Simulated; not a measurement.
Electron masses and the choice of a transistor channel

Plane-wave DFT, r2SCAN, scalar-relativistic PAW potentials, cutoff 500 eV, no spin-orbit coupling; no spin polarisation. Relaxed crystals whose conduction band edge is a single valley at Γ; masses by central differences along the Cartesian axes of the standard setting. A star marks a structure that wasn't matched here to a measured phase, so it may never have been made and needn't be stable; unstarred phases aren't always the most stable ones.

```tsv
crystal	gap (eV)	gap kind	m_x	m_y	m_z (mₑ)
InP (F-43m)	1.03	direct	0.0745	0.0745	0.0745
GaN (P6_3mc)	2.35	direct	0.189	0.189	0.17
SnO₂ (P4_2/mnm)	1.77	direct	0.228	0.228	0.193
InGa₃N₄ (P3m1)*	1.07	direct	0.14	0.14	0.127
```

Question: Take a film 5 nm thick, normal along z, current along x, at 300 K. Work out the injection velocity, the density-of-states capacitance and the confinement shift.

Answer: For a non-degenerate gas v_T = √(2k_BT/πm_x) = 5.38×10⁶ cm/s ÷ √(m_x/mₑ); one valley with both spins has C_Q = e²√(m_x m_y)/πħ² = 66.9 μF/cm² × √(m_x m_y)/mₑ; hard walls lift the first subband by ħ²π²/(2m_z t²) = 376 meV nm² ÷ (t² m_z/mₑ).
| crystal | v_T (10⁷ cm/s) | C_Q (μF/cm²) | shift (meV) |
| --- | --- | --- | --- |
| InP (F-43m) | 1.97 | 5.0 | 202 |
| GaN (P6_3mc) | 1.24 | 12.6 | 88 |
| SnO₂ (P4_2/mnm) | 1.13 | 15.3 | 78 |
| InGa₃N₄ (P3m1)* | 1.44 | 9.4 | 118 |

Question: With a gate oxide of 1 nm equivalent thickness (3.45 μF/cm²), which gives the most current per gate overdrive in the ballistic limit?

Answer: The gate capacitance is the series value C_G = 1/(1/C_ox + 1/C_Q), and the current goes as C_G v_T: InP (F-43m) 1.00, InGa₃N₄ (P3m1)* 0.90, GaN (P6_3mc) 0.83, SnO₂ (P4_2/mnm) 0.79 (relative). For an isotropic mass C_G v_T peaks where C_Q = C_ox, at about 0.05 mₑ. This measure doesn't part those within 10 % of the top value: InP (F-43m), InGa₃N₄ (P3m1)*. C_Q is the degenerate value and v_T the non-degenerate one; at high drain bias only forward-going states fill, which halves C_Q, while degeneracy raises the velocity, so values within about 10 % of each other aren't ranked. Scattering and the charge centroid are left out, and so are side valleys, which confinement lifts less and can make the lowest. Semilocal functionals give gaps too small and so, as a rule, masses too light.

Cost: about 8.6 core-minutes for the runs cited, on Arm Neoverse V2, AMD EPYC 7R43 (Zen 3), Arm Neoverse V1 and other processors (shared hosts).